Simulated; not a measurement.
**WN2 (P6_3/mmc), a film clamped to a substrate**

Theory: DFT PBE, scalar-relativistic, plane waves, PAW. Cutoff 420 eV, Γ-centred 12×12×4 k-points, Gaussian smearing of 0.05 eV. Spin–orbit coupling is left out, which matters for the heavy elements here. No spin polarisation. Energies are free energies at this smearing, counted from the undisturbed cell; pressure is positive in compression.

The starting cell (relaxed at this level; it needn't be the usual structure):

```yaml
crystal:
  lattice:
    - [2.93100, 0.00000, 0.00000]
    - [-1.46550, 2.53832, 0.00000]
    - [0.00000, 0.00000, 7.78608]
  atoms:
    - { symbol: W, position: [0.33333, 0.66667, 0.75000] }
    - { symbol: W, position: [0.66667, 0.33333, 0.25000] }
    - { symbol: N, position: [0.00000, 0.00000, 0.90965] }
    - { symbol: N, position: [0.00000, 0.00000, 0.09035] }
    - { symbol: N, position: [0.00000, 0.00000, 0.40965] }
    - { symbol: N, position: [0.00000, 0.00000, 0.59035] }
```

The cell (6 atoms, V0 = 57.93 Å³) is strained by p along both x and y and by q along z, fractional coordinates fixed. τp = (1/V0) ∂E/∂p = (σxx + σyy)(1 + p)(1 + q) and τq = (1/V0) ∂E/∂q = σzz(1 + p)², with tension positive.

```csv
p,q,ΔE (meV/atom),τp (GPa),τq (GPa)
0.000,0.000,0.00,-0.01,0.00
-0.040,0.000,85.85,-75.19,-16.16
0.040,0.000,68.87,54.07,12.05
0.000,-0.040,51.58,-15.80,-44.57
0.000,0.040,43.77,12.22,34.85
```

**Question.** Get the second derivatives of the energy density.

**Answer.** Central differences give A = ∂τp/∂p = 1616 GPa (C11 + C22 + 2 C12), C = ∂τq/∂q = 993 GPa (C33) and the cross term B = ∂τq/∂p = 353 GPa (C13 + C23); ∂τp/∂q = 350 GPa must equal B, and any difference shows higher-order terms. Steps this large leave an error of some per cent of A or C in all of these, which can swamp a small B. The ions are clamped.

**Question.** A film of this crystal grows with z along the normal on a substrate that imposes p. How does its thickness respond, and what does the misfit cost?

**Answer.** Count p and q from the stress-free cell. A free surface needs τq = 0, so q = −(B/C) p = -0.36 p. The energy density left is (A − B²/C) p²/2 = M p², with the biaxial modulus M = 745 GPa; a misfit of 1 % costs 4.49 meV/atom, against 4.87 meV/atom if the thickness were held.

At p = -0.080 the energies along q are 834.9 (q = -0.080), 537.5 (q = -0.040), 384.5 (q = 0.000), 347.1 (q = 0.040), 401.5 (q = 0.080) meV/atom.

**Question.** Does the linear rule hold at this misfit?

**Answer.** A parabola through the lowest point and its neighbours has its minimum at q = 0.036, 346.7 meV/atom. With the stress left in the starting cell, τp0 and τq0, linear elasticity gives q = −(τq0 + Bp)/C = 0.028 and E = V0(τp0 p + τq0 q + Ap²/2 + Bpq + Cq²/2)/N = 287.5 meV/atom. The energies differ by more than a tenth, so the quadratic law fails here: the gap holds the anharmonic part, with some error from the wide steps. Cubic terms also shift the vertex of so wide a parabola.

Forces appear on the atoms along this scan, and letting them relax would lower the energy and soften the response.

Cost: 25 runs of about 2.7 core-minutes in all, on Intel Xeon Platinum 8259CL (Skylake/Cascade Lake) (shared hosts).

The crystal is very stiff both in the plane and along z. A exceeds C only because it sums several elastic constants; if C12 is positive, as is usual, C11 lies below C33, making z the stiffer single axis. The structure suggests why: N–N pairs of about single-bond length stand along z and link layers of W in trigonal prisms of N. With fractional coordinates fixed, these short covalent bonds must take their full share of any strain along z, whereas in a real film the W–N framework would probably take up more of it. The oblique W–N bonds couple the two directions, so in-plane compression favours a thicker film.

Compression costs more than equal tension along both directions, as expected from the steep overlap repulsion between closely spaced atoms. The same hardening probably explains why the harmonic energy is too low at the large compressive misfit. Positive curvature along these two strains doesn't establish mechanical stability, which also depends on shear and on in-plane distortions that break the hexagonal symmetry.
